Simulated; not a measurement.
Suppose Cu3Sn takes space group P6/mmm (No. 191), with Cu on 3g; Sn on 1b.

Method: DFT PBE, scalar-relativistic, plane waves, PAW. Cutoff 420 eV, Γ-centred mesh, Gaussian smearing, no spin polarisation.

Formation energies are uncorrected and refer to the elements' standard structures at the same level. The references include grey tin.

Q: Which cell and coordinates does it relax to?

A:

Space group P6/mmm (No. 191). a = 5.178 Å, b = 5.178 Å, c = 3.023 Å, α = 90.00°, β = 90.00°, γ = 120.00°
```tsv
atom	site	symmetry	x	y	z
Cu	3g	mmm	0.5000	0.0000	0.5000
Sn	1b	6/mmm	0.0000	0.0000	0.5000
```

Cu is surrounded by 2 Sn at 2.59 Å, 4 Cu at 2.59 Å and 2 Cu at 3.02 Å; around Sn lie 6 Cu at 2.59 Å and 2 Sn at 3.02 Å. Another local minimum with the same sites may exist.

Q: Where does its energy lie, and is it a metal?

A: The energy over the elements is +0.33 eV/atom and the gap on the 12×12×14 mesh of the 4-atom cell is 0 eV (a metal). The separate elements lie lower, so it is unstable against them.

The last run used Gaussian smearing of 0.10 eV. A structure relaxed within its symmetry needn't be a true minimum. Another cell of Cu3Sn relaxed alike, in P6_3/mmc (a Materials Project cell), lies 0.32 eV/atom lower, so this cell isn't the stable form at this level.

Wall times, where recorded: PBE single point (4 atoms), 1.9 s; PBE cell relaxation (4 runs, 4 to 8 atoms), 12 s to 2.5 min each. They ran on one thread of Intel Xeon 6975P-C (Granite Rapids). Each time covers all that its run computed. The hosts were shared with other jobs. The program was a development build.
